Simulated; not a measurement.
ThP:

```
Th P
1.0
     0.00000    2.91200    2.91200
     2.91200    0.00000    2.91200
     2.91200    2.91200    0.00000
Th P
1 1
Direct
  0.50000 0.50000 0.50000
  0.00000 0.00000 0.00000
```

```yaml
Program: an electronic-structure code
Task: relaxation of cell and atoms
Functional: RPBE
Potentials_or_basis: built-in PAW
Cutoff: "420 eV (not typed: the program's choice for these potentials)"
k_mesh: 8 × 8 × 8
Occupations: fermi-dirac, width 0.05 eV
Spin: no spin polarisation
```

At the start: volume 24.69 Å³/atom.

Task: Where does the relaxation end?

Result: It ends after 4 steps and the volume is 25.50 Å³/atom (+3.3 %); space group Fm-3m (No. 225, to 0.05 Å).

Step by step:
| step | energy change (eV) | largest force (eV/Å) | volume (Å³) |
| --- | --- | --- | --- |
| 1 | 0.0000 | 0.0000 | 49.39 |
| 2 | -0.0178 | 0.0000 | 51.19 |
| 3 | -0.0181 | 0.0000 | 51.01 |
| 4 | -0.0182 | 0.0000 | 51.01 |

Final structure:
```xyz
2
Lattice="0.0000 2.9436 2.9436 2.9436 0.0000 2.9436 2.9436 2.9436 0.0000" Properties=species:S:1:pos:R:3 pbc="T T T"
Th    2.9436    2.9436    2.9436
P     0.0000    0.0000    0.0000
```

Caveat: the plane-wave basis is chosen anew once the cell has moved, so the energies of steps on either side of that aren't comparable; the PAW data sets come from PBE, with cores solved anew for the run's functional, which leaves a small shift of forces and pressure.

The RPBE cell relaxation behind this (2 atoms in its input) took 4.4 s of wall time on 2 threads of AMD EPYC 7R13 (Zen 3), with a peak memory of 0.4 GiB. Command: `dft run input.yaml --threads 2 --pin off --max-ram 5632MiB --backend cpu --events-out ev --progress --plain --runs-dir out`. The host was shared, so the time is rough. The program was a development build.
